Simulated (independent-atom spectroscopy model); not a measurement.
X-ray fluorescence of K₃SiF₇

Material: K₃SiF₇, density 2.9 g/cm³ (from a DFT-relaxed cell). Calculated with the Sherman equation for a thick sample under monochromatic light: primary fluorescence only, ideal detector. Only a fixed set of main lines is modelled (Kα, Kβ; from Sc Lℓ, Lη, Lα, Lβ1-4,6,15, Lγ1-3; from Gd Mα and Mβ, which are rough), and Siegbahn partners within 80 eV are merged at their weighted mean. Lines under 1 keV or 0.3 % are left out.

Conditions: 17.479 keV photons, incidence 30°, take-off 60° from the surface.

| energy (keV) | assignment | relative intensity | depth (μm) |
| --- | --- | --- | --- |
| 1.740 | Si Kα1,2 | 0.90 | 2.7 |
| 3.313 | K Kα1,2 | 100.0 | 11 |
| 3.590 | K Kβ1,3 | 14.3 | 14 |

The depth is the 1/e sampling depth of each line in this geometry.

No peak is listed for F: its lines are not excited, lie outside the range or fall under the cut.
